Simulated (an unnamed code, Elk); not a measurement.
## HfN: computed DOS

```cif
data_structure
_symmetry_space_group_name_H-M 'Fm-3m'
_symmetry_Int_Tables_number 225
_cell_length_a 4.5117
_cell_length_b 4.5117
_cell_length_c 4.5117
_cell_angle_alpha 90.000
_cell_angle_beta 90.000
_cell_angle_gamma 90.000
_cell_volume 91.84
loop_
_atom_site_label
_atom_site_type_symbol
_atom_site_symmetry_multiplicity
_atom_site_Wyckoff_symbol
_atom_site_fract_x
_atom_site_fract_y
_atom_site_fract_z
_atom_site_occupancy
Hf1 Hf 4 a 0.00000 0.00000 0.00000 1
N1 N 4 b 0.50000 0.00000 0.00000 1
```

The runs use the primitive cell with vectors (0.000, 2.256, 2.256), (2.256, 0.000, 2.256), (2.256, 2.256, 0.000) Å, to which the k mesh refers.

Symmetry: Fm-3m, No. 225, cubic system. The conventional cell has a = 4.512 Å, b = 4.512 Å, c = 4.512 Å, α = 90.00°, β = 90.00°, γ = 90.00°. Around Hf (site symmetry m-3m) lie 6 N at 2.26 Å. N (site symmetry m-3m) has 6 Hf at 2.26 Å as nearest neighbours.

The cell is the one relaxed in the Materials Project (mp-2828), not relaxed further here; entries there can be hypothetical.

Spin polarisation is left out, and whether a magnetic state lies lower isn't shown here.

Spin–orbit coupling is left out, though it moves levels of the heavy atoms by tenths of an eV or more.

Level of theory: DFT, PBE, all-electron APW+lo, Dirac cores, scalar-relativistic bands in Elk 11.2.3 with local patches.

Sampling and basis: a Γ-centred 13×13×13 k mesh, Fermi–Dirac smearing of 0.0816 eV, R·Kmax = 8 on the mean sphere radius, lmax = 10, no spin polarisation; the unnamed code's LAPW agrees with Elk's plain run of this crystal in finding no gap (where the two part, Elk's levels and gaps are left out).

Task: Which of the resolved shells contributes most within 0.3 eV of the Fermi level?

Result: Hf d, with 45 % of all states there; N p follows with 13 %.

Task: Where is the centre of the filled Hf d states between -15 eV and the top of the filled states?

Result: -4.30 eV from the Fermi level.

Task: Tabulate the density of states.

Result: States per eV and cell, averaged over 0.6 eV, from -9.0 to 5.9 eV, with energies (bin centres) from the Fermi level; empty bins are left out. The partial columns, the largest 5 alone, are parts inside the muffin-tin spheres by angular momentum, or the part between the spheres (interstitial), summed over atoms of an element.
| E (eV) | total | Hf d | interstitial | N p | Hf p | N s |
| --- | --- | --- | --- | --- | --- | --- |
| -8.8 | 0.10 | 0.01 | 0.05 | 0.03 | 0.00 | 0.00 |
| -8.2 | 0.39 | 0.04 | 0.19 | 0.11 | 0.00 | 0.00 |
| -7.6 | 0.84 | 0.09 | 0.39 | 0.26 | 0.02 | 0.01 |
| -7.1 | 0.96 | 0.10 | 0.42 | 0.32 | 0.03 | 0.01 |
| -6.5 | 0.81 | 0.10 | 0.34 | 0.30 | 0.03 | 0.01 |
| -5.9 | 2.54 | 0.42 | 0.96 | 1.02 | 0.10 | 0.01 |
| -5.3 | 2.57 | 0.39 | 0.99 | 1.03 | 0.12 | 0.01 |
| -4.8 | 1.27 | 0.19 | 0.47 | 0.53 | 0.04 | 0.00 |
| -4.2 | 0.71 | 0.08 | 0.25 | 0.33 | 0.02 | 0.00 |
| -3.6 | 0.18 | 0.02 | 0.06 | 0.09 | 0.00 | 0.00 |
| -3.0 | 0.09 | 0.02 | 0.04 | 0.02 | 0.00 | 0.00 |
| -2.4 | 0.16 | 0.06 | 0.07 | 0.03 | 0.00 | 0.00 |
| -1.9 | 0.25 | 0.10 | 0.10 | 0.04 | 0.00 | 0.00 |
| -1.3 | 0.34 | 0.14 | 0.14 | 0.05 | 0.00 | 0.00 |
| -0.7 | 0.46 | 0.20 | 0.18 | 0.06 | 0.00 | 0.00 |
| -0.1 | 0.61 | 0.27 | 0.23 | 0.08 | 0.00 | 0.00 |
| 0.5 | 0.72 | 0.33 | 0.26 | 0.10 | 0.00 | 0.00 |
| 1.0 | 0.72 | 0.35 | 0.25 | 0.09 | 0.00 | 0.01 |
| 1.6 | 0.69 | 0.35 | 0.23 | 0.08 | 0.00 | 0.01 |
| 2.2 | 0.91 | 0.48 | 0.28 | 0.10 | 0.00 | 0.02 |
| 2.8 | 1.37 | 0.75 | 0.39 | 0.15 | 0.01 | 0.03 |
| 3.3 | 1.80 | 1.04 | 0.46 | 0.20 | 0.01 | 0.04 |
| 3.9 | 1.76 | 1.08 | 0.41 | 0.17 | 0.01 | 0.05 |
| 4.5 | 1.55 | 0.95 | 0.35 | 0.13 | 0.01 | 0.05 |
| 5.1 | 1.74 | 1.04 | 0.40 | 0.13 | 0.03 | 0.08 |
| 5.7 | 1.56 | 0.85 | 0.38 | 0.11 | 0.04 | 0.12 |

Wall-clock times with 2 atoms in the input: unnamed code, 46 s on one thread (processor not recorded). Some hosts were shared, so the times are rough. The unnamed code was a development build.
